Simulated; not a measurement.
MnSe:

```
CELL_PARAMETERS angstrom
0.00000 2.73429 2.73429
2.73429 0.00000 2.73429
2.73429 2.73429 0.00000
ATOMIC_POSITIONS crystal
Se 0.50000 0.50000 0.50000
Mn 0.00000 0.00000 0.00000
```

The cell is a database's computed one.

Base run:

```yaml
Program: an electronic-structure code
Functional: PBEsol
Potentials_or_basis: all-electron LAPW, scalar-relativistic
Cutoff: 232 eV (chosen from the basis error)
Basis_error_allowed: 0.001 eV/atom
k_mesh: 8 × 8 × 8
Occupations: fermi-dirac, width 0.05 eV
Spin: collinear spin, ferromagnetic start
Starting_moments: "[0.0, 4.0] μB"
Hubbard_terms: Mn d U = 4 eV
```

Its results: band gap on the k mesh 0.12 eV, indirect (least direct gap 1.91 eV); pressure 0.3 GPa; net moment 5.00 μB per cell; site moments Se +0.09; Mn +4.71 μB.

Problem. The run is repeated on the same cell with these changes: hubbard terms from Mn d U = 4 eV to Mn d U = 2 eV. What comes out?

Solution. Band gap on the k mesh none (metal or under the smearing width); pressure -1.5 GPa; net moment 4.99 μB per cell; site moments Se +0.14; Mn +4.64 μB.

Caveats: the magnetic state may not be the lowest; U is the effective U less J, on atomic orbitals that reach past the spheres; a cell with one magnetic atom can't hold antiferromagnetic order, which such compounds often take.

A k mesh can miss the band edges.

Of two timed runs behind this (inputs of 2 atoms), the shorter took 9.5 s of wall time and the longer 12 s, on 2 threads of Arm Neoverse V2. Launch command: `dft run input.yaml --threads 2 --pin off --max-ram 6144MiB --backend cpu --events-out ev --progress --plain --runs-dir out`. The hosts were shared, so the times are rough. The program was a development build.
